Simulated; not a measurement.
The system is PNO.

```xyz
6
Lattice="3.2780 -3.2861 0.0000 3.2780 3.2861 0.0000 -3.0286 0.0000 3.4889" Properties=species:S:1:pos:R:3 pbc="T T T"
P     2.6141    2.3663    1.7439
P     1.0999   -2.3663    3.4883
O     1.3879    2.8994    2.6160
O     2.9022   -2.8994    0.8715
N     2.1087    1.1841    0.8735
N     0.5944   -1.1841    2.6179
```

The cell comes from a database or a generator and needn't be the stable form of this composition.

| Property | Result |
| --- | --- |
| Program | unnamed code |
| Task | single point |
| Functional | PBE |
| Potentials or basis | built-in PAW |
| Cutoff | 420 eV (not typed: the program's choice for these potentials) |
| k mesh | 7 × 7 × 8 |
| Occupations | fermi-dirac, width 0.05 eV |
| Spin | no spin polarisation |

On this cell: pressure 7.8 GPa; largest force 0.511 eV/Å; band gap on the k mesh 5.24 eV, indirect (least direct gap 5.72 eV).

The same run follows on a disturbed copy (atoms moved at random, drawn with an rms of 0.05 Å):

```xyz
6
Lattice="3.2780 -3.2861 0.0000 3.2780 3.2861 0.0000 -3.0286 0.0000 3.4889" Properties=species:S:1:pos:R:3 pbc="T T T"
P     2.6128    2.3336    1.8051
P     1.1360   -2.3318    3.4815
O     1.3547    2.8438    2.5944
O     2.8806   -2.8998    0.8665
N     2.1316    1.1892    0.8612
N     0.6139   -1.1271    2.6124
```

Q: What does the disturbed cell give?

A: The energy moves by +32.2 meV/atom; pressure 4.8 GPa; largest force 3.297 eV/Å; band gap on the k mesh 5.10 eV, indirect (least direct gap 5.49 eV).

Forces on the atoms (eV/Å):
```
P   -0.587  1.651 -2.793
P   -1.937 -1.553  0.318
O   -0.650  1.163  1.036
O    0.516  0.338 -0.204
N    0.799 -0.666  0.240
N    1.859 -0.932  1.403
```

Stress tensor (GPa, compression positive):
```
 9.70 -2.95  5.57
-2.95 -0.36  2.25
 5.57  2.25  4.99
```

Caveats: odd divisions of the mesh miss points on the zone boundary, where band edges often lie, so the gap on the mesh can be too wide.

A k mesh can miss the band edges.

Timing: of two timed runs behind this (PBE single point; inputs of 6 atoms), the shorter took 12 s of wall time and the longer 20 s, on 2 threads of Arm Neoverse V1. Launch command: `dft run input.yaml --threads 2 --pin off --max-ram 5120MiB --backend cpu --events-out ev --progress --plain --runs-dir out`. The hosts were shared with other jobs. The program was a development build.
